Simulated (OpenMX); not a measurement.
Runs of OpenMX 3.8.5 on MnRh. The structure is cubic, space group Pm-3m (No. 221). The conventional cell has a = 3.044 Å, b = 3.044 Å, c = 3.044 Å, α = 90.00°, β = 90.00°, γ = 90.00°. Around Rh (site symmetry m-3m) lie 8 Mn at 2.64 Å. Mn (site symmetry m-3m) has 8 Rh at 2.64 Å as nearest neighbours. 

```tsv
level	gap on the mesh (eV)	pressure (GPa)	moment (μB)
PBE+D3(BJ)	none	-3.9	4.07
PBE+D3	none	-4.3	4.07
PBE	none	(a)	4.07
PBE+D4	none	-4.3	4.07
```

Alike in all rows: task single point; potentials or basis OpenMX 2013 PBE set, Rh7.0-s3p2d2, Mn6.0-s3p2d2, grid cutoff 400 Ry; spin collinear, ferromagnetic start; cell as given; k mesh 7 × 7 × 7; smearing fermi-dirac 0.05 eV.

**Question.** Estimate the missing entries.

**Answer.** (a) 1.4.

Caveats: the basis of atomic orbitals isn't converged, which shifts pressures, moduli and gaps; pairwise dispersion overbinds metals, which lowers pressure and volume (some runs).

A k mesh can miss the band edges, and the runs leave out spin-orbit coupling on Rh.

A gap of «none» marks a metal or a gap under the smearing width.

Wall-clock times with 2 atoms in the input: PBE+D3 single point, 3.1 min; PBE+D3(BJ) single point, 3.1 min; PBE single point, 3.1 min; PBE+D4 single point, 3.2 min. They ran on one thread of Arm Neoverse V1. Each time covers all that its run computed. The hosts were shared with other jobs, which can slow a run.
